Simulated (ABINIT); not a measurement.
Set up this calculation in ABINIT 10.8.3 (patched build), as the native input.

```
Task                                            : equation of state
Functional                                      : PBE
Potentials or basis                             : JTH PAW PBE v2.0
Cutoff                                          : 599 eV
k mesh                                          : 8 × 8 × 8
Occupations                                     : fermi-dirac, width 0.05 eV
Spin                                            : no spin polarisation
Fine-grid cutoff                                : 1197.3 eV
Exchange and correlation inside the PAW spheres : full angular mesh (pawxcdev 0, this build's default; the released program takes 1)
```

Crystal: LiPb.

```
Pb Li
1.0
     3.52200    0.00000    0.00000
     0.00000    3.52200    0.00000
     0.00000    0.00000    3.52200
Pb Li
1 1
Direct
  0.00000 0.00000 0.00000
  0.50000 0.50000 0.50000
```

One way to write it, as run:

run.abi

```
# Datasets: one volume each
ndtset 7
getwfk -1
scalecart1 3*0.9795861087
scalecart2 3*0.9864848297
scalecart3 3*0.9932883884
scalecart4 3*1.0000000000
scalecart5 3*1.0066227096
scalecart6 3*1.0131594038
scalecart7 3*1.0196128224

# Pseudopotentials
pp_dirpath "./"
pseudos "Pb.GGA_PBE-JTH.xml, Li.GGA_PBE-JTH.xml"

# Structure
acell 3*1.0
rprim
     6.6556154109     0.0000000000     0.0000000000
     0.0000000000     6.6556154109     0.0000000000
     0.0000000000     0.0000000000     6.6556154109
ntypat 2
znucl 82 3
natom 2
typat 1 2
xred
     0.0000000000     0.0000000000     0.0000000000
     0.5000000000     0.5000000000     0.5000000000

# Plane-wave basis
ecut 598.650497 eV
pawecutdg 44.0

# k points
kptopt 1
ngkpt 8 8 8
nshiftk 1
shiftk 0.0 0.0 0.0

# Exchange and correlation
ixc 11

# Bands and occupations
nband 13
occopt 3
tsmear 0.00183747

# SCF cycle
nstep 100
tolvrs 1.0e-9

# Output
iomode 3
prtwf 1
prtden 0
prteig 0
prtebands 0
```

Potentials or basis: JTH PAW PBE v2.0.

Command:

```bash
$ abinit run.abi > log 2>&1
```

Results of the run:

```json
{
  "Equilibrium volume": "22.89 Å³/atom",
  "Bulk modulus": "32 GPa",
  "Pressure derivative of the bulk modulus": "4.1"
}
```

Caveat: pressures at fixed basis lie under the slope of the energies.

Wall time 99 s on 1 thread of Arm Neoverse V2, with other jobs on the host, peak memory 0.15 GiB.
